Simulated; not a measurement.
The calculation used DFT PBE, scalar-relativistic, plane waves, PAW. Settings: cutoff 420 eV, Γ-centred meshes no coarser than 0.19 Å⁻¹ for metals and 0.3 Å⁻¹ for insulators (2π included), Gaussian smearing.

These are static lattice energies at zero pressure. The comparison covers the computed candidates alone. For metals, differences of a few meV/atom aren't resolved. No run is spin-polarised.

5 distinct structures were compared, and only named types are asked about.

**Question.** Which is lower for YRh₂, the cubic Laves (C15) or the fluorite structure, and by how much?

**Answer.** The cubic Laves (C15) structure, by 821 meV/atom. It takes 17.9 Å³/atom against 20.7.

**Question.** Which is lower for YRh₂, the 3R molybdenite or the fluorite structure, and by how much?

**Answer.** The 3R molybdenite structure, by 19 meV/atom. It takes 18.6 Å³/atom against 20.7.

**Question.** Which is lower for YRh₂, the 3R molybdenite or the cubic Laves (C15) structure, and by how much?

**Answer.** The cubic Laves (C15) structure, by 801 meV/atom. It takes 17.9 Å³/atom against 18.6.

Run times: 10 of the runs behind this (PBE cell relaxation) took 10 s to 8.6 min of wall time each (median 41 s), on 1 to 2 threads of various Arm Neoverse and Intel Xeon processors (where recorded). Some hosts were shared with other jobs. The program was a development build.
